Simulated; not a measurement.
Gradients around a point defect in AgBr with a Ag vacancy

Defect: a Ag vacancy, cell charge -1, 53 atoms; a supercell of AgBr (rock salt type, Fm-3m) built from a Materials Project structure (computed, not necessarily an observed phase), with the ions relaxed around the defect (PBE).

Space group Fm-3m (No. 225); a = 17.3530 Å.

```
site  Wyckoff  site symmetry       x       y       z
 Ag1      48h           m.m2  0.1646  0.1646  0.0000
 Ag4      32f            .3m  0.3333  0.1667  0.1667
Ag14      24e           4m.m  0.5000  0.5000  0.3320
Br27      32f            .3m  0.1673  0.1673  0.1673
Br29      24e           4m.m  0.5000  0.5000  0.1707
Br31      48i           m.m2  0.5000  0.3321  0.3321
Br40       4b           m-3m  0.5000  0.5000  0.5000
```

One atom of each set is listed; the run and its k-mesh use a cell of 53 atoms with edges of 12.27, 12.27, 12.27 Å.

The vacancy sits at fractional position (0.0000, 0.0000, 0.0000).

Method: Kohn–Sham DFT, PBE, plane waves and PAW, scalar-relativistic, 420 eV cutoff, Γ-centred 2×2×2 k-points, Fermi–Dirac smearing 0.01 eV, cell charge -1.

C_Q = eQV_zz/h, which is 24.18 MHz for Q = 1 b and V_zz = 10²¹ V/m²; η = (V_xx − V_yy)/V_zz.

Moments used: Q(79Br) = 308.7 mb. A dash for C_Q marks nuclei without such a moment.

(1) List the sites by distance from the defect with their parameters.

## Answers

(1) The run is not spin-polarised.

| site | atoms alike | distance (Å) | to the next image (Å) | V_zz (10²¹ V/m²) | η | C_Q (MHz) |
| --- | --- | --- | --- | --- | --- | --- |
| Br29 | 6 | 2.96 | 10.39 | -9.78 | 0.00 | -73.0 |
| Ag1 | 12 | 4.04 | 8.23 | 0.75 | 0.28 | – |
| Br27 | 8 | 5.03 | 8.67 | 0.44 | 0.00 | 3.26 |
| Ag14 | 6 | 5.76 | 9.15 | -1.89 | 0.00 | – |
| Br31 | 12 | 6.46 | 6.46 | 1.37 | 0.48 | 10.3 |
| Ag4 | 8 | 7.08 | 7.08 | 0.056 | 0.00 | – |
| Br40 | 1 | 8.68 | 8.68 | 0.00 | – | 0 |

In the pure host every site is cubic and has no gradient, so all of these come from the defect and its images.

The defect repeats with the cell of 53 atoms, so it feels its images. Br31, Ag4 and Br40 lie about as near to a second image as to the first, so V_zz and η there (zeros too) aren't those beside a lone defect. A uniform background compensates the cell's charge. Without spin–orbit coupling (the program notes it for Ag) the gradients can shift by some per cent, and by up to a factor of two as the program warns. With a gap of 0.8 eV on this mesh, small gradients can still move by 0.1 × 10²¹ V/m² or more as the k-mesh gets denser.

The relaxation (3 steps) took 2.3 min of wall time (9.1 min of CPU time) and 7 GiB at its peak, on 4 threads of Arm Neoverse V1 (aarch64; 8 cores open to the job, memory cap 8.0 GiB, no GPU), a shared host with a load of 0.8 a core.
